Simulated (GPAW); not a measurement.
Wanted: an ASE script for a GPAW 26.7.0 run.

```yaml
Task: band structure
Functional: PBEsol
Potentials_or_basis: PAW data sets generated in the run's folder for this functional
Cutoff: 800 eV
Basis: pw
k_mesh: 7 × 7 × 4
Occupations: fermi-dirac, width 0.05 eV
Spin: no spin polarisation
Hubbard_terms: Cu d U = 4 eV
Maxiter: 150
Band_path: GXSRAZGYX1A1TY,ZT
Band_points: 100
```

CuO:

```
Cu O
1.0
     1.99097   -2.15355    0.00000
     1.99097    2.15355    0.00000
     0.00000    0.00000    5.15593
Cu O
2 2
Direct
  0.50000 0.00000 0.00000
  0.00000 0.50000 0.50000
  0.50000 0.50000 0.25000
  0.50000 0.50000 0.75000
```

Measurements of this composition are mostly on another form, of space group No. 15.

These files were run (other wordings do the same):

run.py

```python
from ase import Atoms
from ase.dft.bandgap import bandgap
from ase.io import write
from ase.units import GPa
from gpaw import GPAW, PW, setup_paths

setup_paths.insert(0, '.')

atoms = Atoms(['Cu', 'Cu', 'O', 'O'],
              cell=[[1.990968, -2.15355, 0.0],
                    [1.990968, 2.15355, 0.0],
                    [0.0, 0.0, 5.155928]],
              scaled_positions=[[0.5, 0.0, 0.0],
                                [0.0, 0.5, 0.5],
                                [0.5, 0.5, 0.25],
                                [0.5, 0.5, 0.75]],
              pbc=True)

calc = GPAW(mode=PW(800),
            xc='PBEsol',
            kpts={'size': (7, 7, 4), 'gamma': True},
            occupations={'name': 'fermi-dirac', 'width': 0.05},
            setups={'Cu': ':d,4.0'},
            nbands=33,
            convergence={'density': 1e-05, 'energy': 1e-05},
            maxiter=150,
            txt='gpaw.txt')
atoms.calc = calc
energy = atoms.get_potential_energy()
forces = atoms.get_forces()
stress = atoms.get_stress()
calc.write('gs.gpw')
write('result.traj', atoms)
print(f'Energy: {energy:.6f} eV')
print('Forces (eV/A):')
print(forces.round(4))
print('Stress (GPa):', (stress / GPa).round(3))
print('Fermi level:', round(calc.get_fermi_level(), 4), 'eV')
print(f'Gap: {bandgap(calc)[0]:.4f} eV, direct: {bandgap(calc, direct=True)[0]:.4f} eV')

path = atoms.cell.bandpath('GXSRAZGYX1A1TY,ZT', npoints=100, eps=1e-4)
bs_calc = calc.fixed_density(kpts=path, symmetry='off', nbands=47,
                             convergence={'bands': 'CBM+6.0', 'eigenstates': 1e-6}, txt='bands.txt')
bs = bs_calc.band_structure()
bs.write('bs.json')
print(f'Gap on the path: {bandgap(bs_calc)[0]:.4f} eV')
```

Potentials or basis: PAW data sets generated in the run's folder for this functional, pw.

Command:

```console
$ gpaw-setup -f PBEsol Cu O
$ OMP_NUM_THREADS=1 python run.py
```

Results of the run:

* Pressure: -4.0 GPa
* Band gap along the path: none (metal or under the smearing width)

Caveat: with this Cu data set, volumes or pressures lay over 1.5 % or 2 GPa off other programs in two to four cells of ten; the run has no spin polarisation; U without spin polarisation on a metal has little footing.

Wall time 2.5 min on 1 thread of Arm Neoverse V2 (shared host), peak memory 0.53 GiB.
